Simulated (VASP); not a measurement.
# ZnP2O6 (C2/c) in VASP: single point with PBE+D3(BJ)

Aim: the single point of ZnP2O6 with PBE+D3(BJ).

All numbers are computed with VASP 6.6.1; they aren't measurements. Logs are shortened: lines on timing, memory, paths and dates and some standing lists are left out, and cuts for length are marked.

## 1. The crystal as given

It takes space group C2/c (No. 15, monoclinic). Conventional cell: a = 9.832 Å, b = 8.949 Å, c = 5.001 Å, α = 90.00°, β = 108.86°, γ = 90.00°. Zn (site symmetry 2) has 6 O at 2.01 to 2.26 Å as nearest neighbours. P (site symmetry 1) has 4 O at 1.49 to 1.62 Å as nearest neighbours. Around O (site symmetry 1) lie 1 P at 1.49 Å. O (site symmetry 1) has 1 P at 1.52 Å as nearest neighbours. Around O (site symmetry 1) lie 2 P at 1.61 to 1.62 Å.

The cell comes from a database or a generator and needn't be the stable form of this composition.

## 2. Single point, PBE+D3(BJ)

Input file INCAR:

```
ALGO = Fast
EDIFF = 1E-7
ENCUT = 520
GGA = PE
ISIF = 2
ISMEAR = 0
IVDW = 12
LASPH = True
LCHARG = False
LREAL = Auto
LWAVE = False
NBANDS = 73
NELM = 100
PREC = Accurate
SIGMA = 0.02
```

Input file KPOINTS:

```
k-points
0
Gamma
  4 4 4
```

Input file POSCAR:

```
ZnP2O6
1.0
    4.9159411121     -4.4744749771     -0.0227361890
    4.9159411121      4.4744749771     -0.0227361890
   -1.5950426897      0.0000000000      4.7400201659
Zn P O
2 4 12
Direct
    0.8793747037      0.1206252963      0.7500000000
    0.1206252963      0.8793747037      0.2500000000
    0.8029625073      0.6230144408      0.7398015229
    0.3769855592      0.1970374927      0.7601984771
    0.1970374927      0.3769855592      0.2601984771
    0.6230144408      0.8029625073      0.2398015229
    0.8918624129      0.4063937459      0.6848466013
    0.5936062541      0.1081375871      0.8151533987
    0.1081375871      0.5936062541      0.3151533987
    0.4063937459      0.8918624129      0.1848466013
    0.9490767680      0.8012238319      0.8424414410
    0.1987761681      0.0509232320      0.6575585590
    0.3451756131      0.3614754790      0.0420860526
    0.6385245210      0.6548243869      0.4579139474
    0.6548243869      0.6385245210      0.9579139474
    0.3614754790      0.3451756131      0.5420860526
    0.8012238319      0.9490767680      0.3424414410
    0.0509232320      0.1987761681      0.1575585590
```

Potentials or basis: VASP PAW PBE potentials, release 64 (Zn, P, O).

Started as:

```
cat potpaw_PBE.64/Zn/POTCAR potpaw_PBE.64/P/POTCAR potpaw_PBE.64/O/POTCAR > POTCAR
mpirun -np 1 vasp_std > vasp.out
```

OUTCAR:

```text
EDIFF = 1E-7
   ENCUT = 520
   GGA = PE
   ISIF = 2
   ISMEAR = 0
   IVDW = 12
   LASPH = True
   LREAL = Auto
   NELM = 100
   PREC = Accurate
 IVDW          = 12

 ion  position               nearest neighbor table
   1  0.879  0.121  0.750-   7 2.01   8 2.01  17 2.05  18 2.05  11 2.26  12 2.26
   2  0.121  0.879  0.250-   9 2.01  10 2.01  11 2.05  12 2.05  17 2.26  18 2.26
   3  0.803  0.623  0.740-   7 1.49  11 1.52  14 1.61  15 1.62
   4  0.377  0.197  0.760-   8 1.49  12 1.52  13 1.61  16 1.62
   5  0.197  0.377  0.260-   9 1.49  18 1.52  16 1.61  13 1.62
   6  0.623  0.803  0.240-  10 1.49  17 1.52  15 1.61  14 1.62
   7  0.892  0.406  0.685-   3 1.49   1 2.01
   8  0.594  0.108  0.815-   4 1.49   1 2.01
   9  0.108  0.594  0.315-   5 1.49   2 2.01
  10  0.406  0.892  0.185-   6 1.49   2 2.01
  11  0.949  0.801  0.842-   3 1.52   2 2.05   1 2.26
  12  0.199  0.051  0.658-   4 1.52   2 2.05   1 2.26
  13  0.345  0.361  0.042-   4 1.61   5 1.62
  14  0.639  0.655  0.458-   3 1.61   6 1.62
  15  0.655  0.639  0.958-   6 1.61   3 1.62
  16  0.361  0.345  0.542-   5 1.61   4 1.62
  17  0.801  0.949  0.342-   6 1.52   1 2.05   2 2.26
  18  0.051  0.199  0.158-   5 1.52   1 2.05   2 2.26

  LATTYP: Found a base centered monoclinic cell.
 ALAT       =     9.8319873783
 B/A-ratio  =     0.9101872907
 C/A-ratio  =     0.5086657356
 COS(beta)  =    -0.3233123128

  Lattice vectors:

 A1 = (   4.9159411121,  -4.4744749771,  -0.0227361890)
 A2 = (   4.9159411121,   4.4744749771,  -0.0227361890)
 A3 = (  -1.5950426897,   0.0000000000,   4.7400201659)

Analysis of symmetry for initial positions (statically):
=====================================================================
 Subroutine PRICEL returns:
 Original cell was already a primitive cell.

 Routine SETGRP: Setting up the symmetry group for a
 base centered monoclinic supercell.

 Subroutine GETGRP returns: Found  4 space group operations
 (whereof  2 operations were pure point group operations)
 out of a pool of  4 trial point group operations.

The static configuration has the point symmetry S_2 .
 The point group associated with its full space group is C_2h.

Analysis of symmetry for dynamics (positions and initial velocities):
=====================================================================
 Subroutine PRICEL returns:
 Original cell was already a primitive cell.

[... 145 lines left out ...]
   ISIF   =      2    stress and relaxation
   ISYM   =      2    0-nonsym 1-usesym 2-fastsym
   POTIM  = 0.5000    time-step for ionic-motion
   TEBEG  =    0.0;   TEEND  =   0.0 temperature during run
   PSTRESS=    0.0 pullay stress
   NELECT =     116.0000    total number of electrons
   NUPDOWN=      -1.0000    fix difference up-down
   EMIN   =  10.00;   EMAX   =-10.00  energy-range for DOS
   EFERMI =   0.00;   METHOD = LEGACY
   ISMEAR =     0;   SIGMA  =   0.02  broadening in eV -4-tet -1-fermi 0-gaus
   EFERMI_NEDOS =   21; number of points for ismear=-14 and -15
   IALGO  =     68    algorithm
   IMIX   =      4    mixing-type and parameters
     AMIX     =   0.40;   BMIX     =  1.00
     AMIX_MAG =   1.60;   BMIX_MAG =  1.00
  volume/ion in A,a.u.               =      11.57        78.06
  Fermi-wavevector in a.u.,A,eV,Ry     =   1.347100  2.545651 24.690216  1.814680
  Thomas-Fermi vector in A             =   2.474879
   LORBIT       =      0    0 simple, 1 ext, 2 COOP (PROOUT), +10 PAW based schemes
   GGA     = PE    functional components
   LHFCALC =     F    Hartree Fock is set to
   AEXX    =    0.0000 exact exchange contribution
   IVDW    =    12    specifies the selected vdW correction
   LEPSILON=     F    determine dielectric tensor
   LRPA    =     F    only Hartree local field effects (RPA)
 non-spin polarized calculation
 RMM-DIIS sequential band-by-band and
 Gauss-broadening in eV      SIGMA  =   0.02
  energy-cutoff  :      520.00
  volume of cell :      208.20
 maximum number of plane-waves:      5633
 NGX is ok and might be reduce to    50
   NGX = 25   NGY = 25   NGZ = 19

 number of electron     115.9999987 magnetization

 Free energy of the ion-electron system (eV)
  ---------------------------------------------------
  ext. energy  EPLUGINS =         0.00000000
  ---------------------------------------------------
  free energy    TOTEN  =      -119.43281097 eV

  energy without entropy =     -119.43281097  energy(sigma->0) =     -119.43281097

 E-fermi :   1.5170     XC(G=0):  -9.9857

 val. band max:        1.3595455071   @ k =   0.2500   0.2500  -0.0000
 cond. band min:       6.1332429425   @ k =   0.0000   0.0000   0.0000
 fundamental gap:      4.7736974355
 Fermi energy:         1.5170322381

 k-point     1 :       0.0000    0.0000    0.0000
  band No.  band energies     occupation
      1     -20.3281      2.00000
      2     -20.1181      2.00000
      3     -17.8898      2.00000
      4     -17.8527      2.00000
      5     -17.8437      2.00000
      6     -17.7102      2.00000
[... 1741 lines left out ...]
     69      11.4033      0.00000
     70      11.4191      0.00000
 [bands above 70 left out]

------------------------ aborting loop because EDIFF is reached ----------------------------------------

 Edisp (eV)   -2.97349

 E8    (eV) :    -0.9842

  FORCE on cell =-STRESS in cart. coord.  units (eV):
  Direction    XX          YY          ZZ          XY          YZ          ZX
  --------------------------------------------------------------------------------------
  -------------------------------------------------------------------------------------
  Total      -0.68322    -0.73828    -0.57436     0.00000     0.00000     0.06686
  in kB      -5.25761    -5.68129    -4.41986     0.00000     0.00000     0.51448
  external pressure =       -5.12 kB  Pullay stress =        0.00 kB

 VOLUME and BASIS-vectors are now :
 -----------------------------------------------------------------------------
  energy-cutoff  :      520.00
  volume of cell :      208.20
      direct lattice vectors                 reciprocal lattice vectors
     4.915941112 -4.474474977 -0.022736189     0.101868466 -0.111744954  0.034279296
     4.915941112  4.474474977 -0.022736189     0.101868466  0.111744954  0.034279296
    -1.595042690  0.000000000  4.740020166     0.000977254  0.000000000  0.211298418

 POSITION                                       TOTAL-FORCE (eV/Angst)
 -----------------------------------------------------------------------------------
      3.71966     -3.39501      3.53228        -0.000000     -0.029212     -0.000000
      4.51718      3.39501      1.16227        -0.000000      0.029212     -0.000000
      5.83000     -0.80517      3.47425        -0.046867     -0.016586     -0.031684
      1.60931     -0.80517      3.59031         0.046867     -0.016586      0.031684
      2.40684      0.80517      1.22029         0.046867      0.016586      0.031684
      6.62753      0.80517      1.10424        -0.046867      0.016586     -0.031684
[... 10 lines left out ...]
      8.05817      0.66156      1.58338        -0.077496     -0.005324     -0.047441
      0.97619      0.66156      0.74115         0.077496     -0.005324      0.047441
 -----------------------------------------------------------------------------------
    total drift:                               -0.000000      0.000000     -0.000000

  FREE ENERGIE OF THE ION-ELECTRON SYSTEM (eV)
  ---------------------------------------------------
  free  energy   TOTEN  =      -122.4062960732 eV

  energy  without entropy=     -122.4062960732  energy(sigma->0) =     -122.40629607
```

stdout:

```text
POSCAR found type information on POSCAR ZnP O
 POSCAR found :  3 types and      18 ions
 scaLAPACK will be used
 LDA part: xc-table for (Slater+PW92), standard interpolation
 POSCAR, INCAR and KPOINTS ok, starting setup
 FFT: planning ... GRIDC
 FFT: planning ... GRID_SOFT
 FFT: planning ... GRID
 WAVECAR not read
 entering main loop
```

It took 8.2 min on 1 thread of Intel Xeon Platinum 8488C (Sapphire Rapids), shared host; peak memory 0.44 GiB.

Results:

| Quantity | Value |
| --- | --- |
| Free energy | -122.4063 eV |
| Pressure | -0.5 GPa |
| Largest force | 0.104 eV/Å |
| Band gap on the k mesh | 4.77 eV, indirect (least direct gap 4.80 eV) |
| Dispersion energy per atom | -0.165 eV |

Forces on the atoms (eV/Å):
```
Zn   0.000 -0.029  0.000
Zn   0.000  0.029  0.000
P   -0.047 -0.017 -0.032
P    0.047 -0.017  0.032
P    0.047  0.017  0.032
P   -0.047  0.017 -0.032
O    0.044  0.093  0.015
O   -0.044  0.093 -0.015
O   -0.044 -0.093 -0.015
O    0.044 -0.093  0.015
O   -0.077  0.005 -0.047
O    0.077  0.005  0.047
O   -0.084 -0.010 -0.026
O    0.084 -0.010  0.026
O    0.084  0.010  0.026
O   -0.084  0.010 -0.026
O   -0.077 -0.005 -0.047
O    0.077 -0.005  0.047
```
